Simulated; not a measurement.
TaRu: a sublattice moved along a line

Theory: DFT r2SCAN, scalar-relativistic, plane waves, PAW. Cutoff 500 eV, Γ-centred 16×16×14 k-points, Gaussian smearing of 0.15 eV. Spin–orbit coupling is left out, which can shift energies with elements as heavy as these. No spin polarisation. Energies are free energies at this smearing, counted from the undisturbed cell; pressure is positive in compression.

The starting cell (as given, not relaxed at this level; it stands at -1.3 GPa, and it needn't be the usual structure):

```
CELL_PARAMETERS angstrom
3.05300 0.00000 0.00000
0.00000 3.05300 0.00000
0.00000 0.00000 3.38900
ATOMIC_POSITIONS crystal
Ta 0.50000 0.50000 0.50000
Ru 0.00000 0.00000 0.00000
```

Every Ru atom is moved by x along the Cartesian unit vector (0.577, 0.577, 0.577); the cell and all other atoms stay fixed. The cell is metallic on the mesh throughout.

```csv
x (Å),ΔE (meV/cell),force along x on the moved atoms (eV/Å),pressure (GPa)
-0.1000,?,0.54,?
-0.0500,6.6,0.27,-1.1
0.0000,0.0,0.00,-1.3
0.0250,1.7,-0.13,-1.2
0.0750,14.9,-0.40,-0.8
0.0875,20.4,-0.47,-0.7
```

By symmetry 0.1000 repeats -0.1000, -0.0750 repeats 0.0750, 0.0500 repeats -0.0500, -0.0250 repeats 0.0250 in energy; the slope of the energy along the path changes sign there.

Question: Give the withheld values.

Answer: ΔE (meV/cell) at x (Å) = -0.1000: 26.7; pressure (GPa) at x (Å) = -0.1000: -0.5.

Time and hardware: 5 of the runs behind this (r2SCAN single point; inputs of 2 atoms) took 3.2 to 4.2 min of wall time each (median 3.4 min), on one thread of Intel Xeon at 2.5 GHz (Skylake/Cascade Lake). Launch command: `dft run input.yaml --threads 1 --pin off --max-ram 2560MiB --backend cpu --events-out ev --progress --plain --runs-dir out`. The hosts were shared, so the times are rough. The program was a development build.
